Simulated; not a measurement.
Write the native input for the program that does the following.

- Task: band structure
- Functional: r2SCAN
- Potentials or basis: all-electron LAPW, scalar-relativistic
- Cutoff: 266 eV (chosen from the basis error)
- Basis error allowed: 0.001 eV/atom
- k mesh: 12 × 12 × 12
- Occupations: fermi-dirac, width 0.05 eV
- Spin: no spin polarisation

Crystal: Pd.

```
Pd
1.0
     0.00000    1.94650    1.94650
     1.94650    0.00000    1.94650
     1.94650    1.94650    0.00000
Pd
1
Direct
  0.00000 0.00000 0.00000
```

One way to write it, as run:

input.yaml

```yaml
crystal:
  lattice:
    - [0.0, 1.9465, 1.9465]
    - [1.9465, 0.0, 1.9465]
    - [1.9465, 1.9465, 0.0]
  atoms:
    - { symbol: Pd, position: [0.0, 0.0, 0.0] }
kpoints:
  mp_grid: { grid: [12, 12, 12] }
  band_path:
    path:
      - [0.0, 0.0, 0.0]
      - [0.5, 0.0, 0.5]
      - [0.5, 0.25, 0.75]
      - [0.375, 0.375, 0.75]
      - [0.0, 0.0, 0.0]
      - [0.5, 0.5, 0.5]
      - [0.625, 0.25, 0.625]
      - [0.5, 0.25, 0.75]
    npoints: 10
scf:
  occupations: { method: fermi_dirac, width: 0.05 }
hamiltonian:
  xc: r2scan
  pseudopotentials: { kind: all_electron, lapw: { basis_error: 0.001 } }
output:
  forces: true
  stress: true
  eigenvalues: true
```

Potentials or basis: all-electron LAPW, scalar-relativistic.

Launch:

```sh
$ dft run input.yaml --threads 1 --pin off --max-ram 3072MiB --backend cpu --events-out ev --progress --plain --runs-dir out
```

Results of the run:

* Pressure: 2.1 GPa
* Band gap along the path: none (metal or under the smearing width)

Wall time 5.8 s on 1 thread of Intel(R) Xeon(R) 6975P-C (Granite Rapids), on a shared host, peak memory 0.36 GiB.
